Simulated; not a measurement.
**ZrH2: straining the crystal, a stretch of c alone**

The task here is to estimate one member of a computed series from the others.

The COD entry's cell or inner coordinates are ideal or old and differ from later refinements, so a difference from it is no clean test against experiment.

Computed with an electronic-structure code (DFT r2SCAN, scalar-relativistic, plane waves, PAW, unless a step's input says otherwise).

2 further runs of the same task are left out: 2 set aside as unsound or not needed.

## The starting structure

It takes space group I4/mmm (No. 139, tetragonal). The conventional cell has a = 3.522 Å, b = 3.522 Å, c = 4.430 Å, α = 90.00°, β = 90.00°, γ = 90.00°. Around Zr (site symmetry 4/mmm) lie 8 H at 2.08 Å. H (site symmetry -4m2) has 4 Zr at 2.08 Å as nearest neighbours.

Coordinates:

```cif
data_structure
_symmetry_space_group_name_H-M 'I4/mmm'
_symmetry_Int_Tables_number 139
_cell_length_a 3.5218
_cell_length_b 3.5218
_cell_length_c 4.4298
_cell_angle_alpha 90.000
_cell_angle_beta 90.000
_cell_angle_gamma 90.000
_cell_volume 54.94
loop_
_atom_site_label
_atom_site_type_symbol
_atom_site_symmetry_multiplicity
_atom_site_Wyckoff_symbol
_atom_site_fract_x
_atom_site_fract_y
_atom_site_fract_z
_atom_site_occupancy
Zr1 Zr 2 a 0.00000 0.00000 0.00000 1
H1 H 4 d 0.50000 0.00000 0.75000 1
```

The unstrained cell comes from an earlier run at this level (6 atoms, E(σ→0) -8457.6524 eV, gap none (metal)).

Set-up of the first run:

Input file input.yaml:

```yaml
crystal:
  lattice:
    - [3.5217751756, 0.0, 0.0]
    - [0.0, 3.5217751756, 0.0]
    - [0.0, 0.0, 4.3412105445]
  atoms:
    - { symbol: Zr, position: [0.0, 0.0, 0.0] }
    - { symbol: Zr, position: [0.5, 0.5, 0.5] }
    - { symbol: H, position: [0.0, 0.5, 0.25] }
    - { symbol: H, position: [0.5, 0.0, 0.25] }
    - { symbol: H, position: [0.5, 0.0, 0.75] }
    - { symbol: H, position: [0.0, 0.5, 0.75] }
basis:
  ecutwfc: 500
kpoints:
  mp_grid: { grid: [10, 10, 8] }
hamiltonian:
  xc: r2scan
scf:
  occupations: { method: gaussian, width: 0.1 }
output:
  forces: true
  stress: true
  eigenvalues: true
```

Among the steps run: Strain -2.0 %; At +2.0 %; At -4.0 %; The cell strained by +4.0 %; At -6.0 %; At +6.0 %.

One of the session's tables, all rows but one given; the rest of the session is left out.

Lengths are those of the vectors of the cell that was run; stresses in GPa:

| strain (%) | ΔE (meV/atom) | c (Å) |
| --- | --- | --- |
| -6.0 | 17.8 | 4.164 |
| -4.0 | 7.4 | 4.253 |
| -2.0 | 1.5 | 4.341 |
| +0.0 | 0.0 | 4.430 |
| +2.0 | 2.4 | 4.518 |
| +4.0 | ? | ? |
| +6.0 | 15.8 | 4.696 |

Estimate the missing values for strain (%) = +4.0.

Worked estimate for «ΔE (meV/atom)». A straight line through the neighbours (2.0, 2.4) and (6.0, 15.8) gives 2.4 + (15.8 − 2.4) × (4.0 − 2.0) / (6.0 − 2.0) = 9.1; a parabola fitted to 3 rows on both sides gives 7.7.

As computed: ΔE (meV/atom): 7.7; c (Å): 4.607. In «ΔE (meV/atom)» the line misses by +1.4 and the parabola by 0.0.

ΔE is over the unstrained cell. Stress in GPa, positive in compression, on the Cartesian axes of the input. 

Wall-clock times: r2SCAN single point (6 runs, 6 atoms), 14 to 15 s each; r2SCAN cell relaxation (3 atoms), 68 s. They ran on one thread (processor not recorded). The times give a sense of scale, and aren't a controlled comparison. The program was a development build.
